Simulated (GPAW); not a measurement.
ZrTiN2:

```
Zr Ti N
1.0
     3.15874    0.00000    0.00000
     0.00000    3.15874    0.00000
     0.00000    0.00000    4.45966
Zr Ti N
1 1 2
Cartesian
  0.0000 0.0000 0.0000
  1.5794 1.5794 2.2298
  1.5794 1.5794 0.0000
  0.0000 0.0000 2.2298
```

The cell comes from a database or a generator and needn't be the stable form of this composition.

```yaml
Program: GPAW 26.7.0
Task: relaxation of cell and atoms
Functional: PBEsol
Potentials_or_basis: PAW data sets generated in the run's folder for this functional
Cutoff: 800 eV
Basis: pw
k_mesh: 6 × 6 × 5
Occupations: fermi-dirac, width 0.05 eV
Spin: no spin polarisation
```

At the start: pressure -11.3 GPa; volume 11.12 Å³/atom.

How do energy, volume and symmetry change on relaxing?

Over 6 steps the energy falls by 16.3 meV/atom and the volume is 10.65 Å³/atom (-4.3 %); space group P4/mmm (No. 123, to 0.05 Å).

Step by step:
```tsv
step	energy change (eV)	largest force (eV/Å)	pressure (GPa)	volume (Å³)
1	0.0000	0.0000	-11.25	44.50
2	-0.0230	0.0000	-9.30	44.13
3	-0.0639	0.0000	0.70	42.46
4	-0.0646	0.0000	0.09	42.55
5	-0.0648	0.0000	-0.02	42.57
6	-0.0652	0.0000	-0.14	42.59
```

Final structure:
```
CELL_PARAMETERS angstrom
3.12139 0.00000 0.00000
0.00000 3.12139 0.00000
0.00000 0.00000 4.37107
ATOMIC_POSITIONS crystal
Zr 0.00000 0.00000 0.00000
Ti 0.50000 0.50000 0.50000
N 0.50000 0.50000 0.00000
N 0.00000 0.00000 0.50000
```

Caveat: the real-space grid changes only in steps as the cell moves.

The PBEsol cell relaxation behind this (4 atoms in its input) took 4.5 min (wall time) on one thread of Arm Neoverse V1. The host was shared, so the time is rough.
